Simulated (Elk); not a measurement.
GaAs under changes of volume

One of the cells (19.890 Å³/atom); the others are scaled copies at fixed shape and fractional positions:

```
CELL_PARAMETERS angstrom
2.67506 0.00000 0.00000
0.00000 5.26948 0.00000
0.00000 0.00000 2.82210
ATOMIC_POSITIONS crystal
As 0.00000 0.00000 0.00061
Ga 0.00000 0.50000 0.64939
```

Measurements of this composition are mostly on another form, of space group No. 216.

| Quantity | Value |
| --- | --- |
| Program | Elk 11.2.3 (patched build) |
| Functional | PBEsol |
| Potentials or basis | APW+lo converged |
| rgkmax | 10 |
| k mesh | 8 × 4 × 7 |
| Occupations | fermi-dirac, width 0.05 eV |
| Spin | no spin polarisation |

```tsv
volume (Å³/atom)	energy over the lowest point (meV/atom)	largest force (eV/Å)
18.697	0.00	0.003
19.095	1.08	0.007
19.493	5.61	0.016
19.890	13.21	0.024
20.288	?	?
20.686	36.30	0.038
21.084	51.26	0.043
```

What does the run at 20.288 Å³/atom give?

Energy over the lowest point 23.54 meV/atom; largest force 0.031 eV/Å.

Worked out: A Birch-Murnaghan fit of order 3 (a polynomial in V^(-2/3)) to the other rows has its minimum at 18.78 Å³/atom with B0 = V·E''(V) = 72 GPa and B' = 4.5 at fixed shape and positions, which overstates the stiffness. It gives 23.53 meV/atom at 20.288 Å³/atom, against the run's 23.54.

Energies are extrapolated to zero smearing.

Caveats: forces at this basis size can be off by some per cent; some core charge leaks from the spheres.

Cost: 7 timed runs behind this (PBEsol equation of state; inputs of 2 atoms) took 5.9 to 6.8 min of wall time each (median 6.3 min), on 2 threads of Arm Neoverse V1. The hosts were shared with other jobs.
